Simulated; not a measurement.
What does the program print for the nuclei with this input?

The cell is a computed structure from the Materials Project (it need not be an observed phase).

```yaml
crystal:
  lattice:
    - [5.9732578516, 0.0, 0.0]
    - [-2.9866289258, 5.1729930428, 0.0]
    - [0.0, 0.0, 7.368046]
  atoms:
    - { symbol: Ba, position: [0.6666666667, 0.3333333333, 0.332323] }
    - { symbol: Ba, position: [0.3333333333, 0.6666666667, 0.667677] }
    - { symbol: Ba, position: [0.0, 0.0, 0.0] }
    - { symbol: Ca, position: [0.0, 0.0, 0.5] }
    - { symbol: Ta, position: [0.6666666667, 0.3333333333, 0.831689] }
    - { symbol: Ta, position: [0.3333333333, 0.6666666667, 0.168311] }
    - { symbol: O, position: [0.177248, 0.822752, 0.31317] }
    - { symbol: O, position: [0.822752, 0.177248, 0.68683] }
    - { symbol: O, position: [0.5, 0.5, 0.0] }
    - { symbol: O, position: [0.0, 0.5, 0.0] }
    - { symbol: O, position: [0.645504, 0.822752, 0.31317] }
    - { symbol: O, position: [0.354496, 0.177248, 0.68683] }
    - { symbol: O, position: [0.177248, 0.354496, 0.31317] }
    - { symbol: O, position: [0.822752, 0.645504, 0.68683] }
    - { symbol: O, position: [0.5, 0.0, 0.0] }
kpoints:
  mp_grid: { grid: [5, 5, 4] }
scf:
  occupations: { method: fermi_dirac, width: 0.02 }
hamiltonian:
  xc: r2scan
  pseudopotentials: { kind: paw }
output:
  forces: true
  stress: true
  populations: true
  efg:
    quadrupole_moments_barn: { Ba: 0.236, Ca: -0.0408, Ta: 3.17, O: -0.02558 }
    contact_densities: true
  write_density: true
  write_potential: true
  elf: true
  volumetric_format: npy
```

```sh
dft run input.yaml --threads 1 --pin off --max-ram 2560MiB --backend cpu --events-out ev --progress --plain --runs-dir out
```

Of the output, the block on the nuclei alone is shown; the set-up, the SCF iterations, energies, forces and stress are cut. One atom of each set with nearly equal values is shown.

```
--- PAW observables at the nuclei: V_zz in 10²¹ V/m², potentials from the cell's mean, atoms counted from 1 ---
  atom   1  Ba V_zz =    +0.630607   η = 0.0000   by run symmetry: allowed   C_q = +3.5985 MHz
            electrostatic potential = -9625.284251 V   contact ρ = 2064262.693403 e/Å³
  atom   3  Ba V_zz =    +0.146330   η = 0.0000   by run symmetry: allowed   C_q = +0.8350 MHz
            electrostatic potential = -9625.731025 V   contact ρ = 2064263.250443 e/Å³
  atom   4  Ca V_zz =    -1.161347   η = 0.0000   by run symmetry: allowed   C_q = +1.1457 MHz
            electrostatic potential = -2220.615654 V   contact ρ = 41204.193495 e/Å³
  atom   5  Ta V_zz =    +4.738681   η = 0.0000   by run symmetry: allowed   C_q = +363.2211 MHz
            electrostatic potential = -14488.292507 V   contact ρ = 8150769.716115 e/Å³
  atom   7  O  V_zz =    -0.987978   η = 0.1217   by run symmetry: allowed   C_q = +0.6111 MHz
            electrostatic potential = -627.842582 V   contact ρ = 2152.198421 e/Å³
  atom   9  O  V_zz =    +2.460202   η = 0.1051   by run symmetry: allowed   C_q = -1.5217 MHz
            electrostatic potential = -627.603380 V   contact ρ = 2151.729890 e/Å³
```

Hardware: 1 thread of Arm Neoverse V1 (aarch64; 8 cores open to the job, memory cap 2.5 GiB, no GPU), a shared host with a load of 0.7 a core. Wall time 65 s, CPU time 65 s, peak memory 1.1 GiB.

At this cell the principal stresses reach 5 GPa in size with r2SCAN, which can matter for small gradients. The largest force is 0.5 eV/Å, so the atoms aren't at the calculated equilibrium and relaxing them would move these values. Without spin–orbit coupling the gradients at and beside Ta can be off by some per cent, at some sites by more. With these PAW files V_zz is typically within 2 to 3 % of all-electron values, but misses above 10 % occur on Ta.
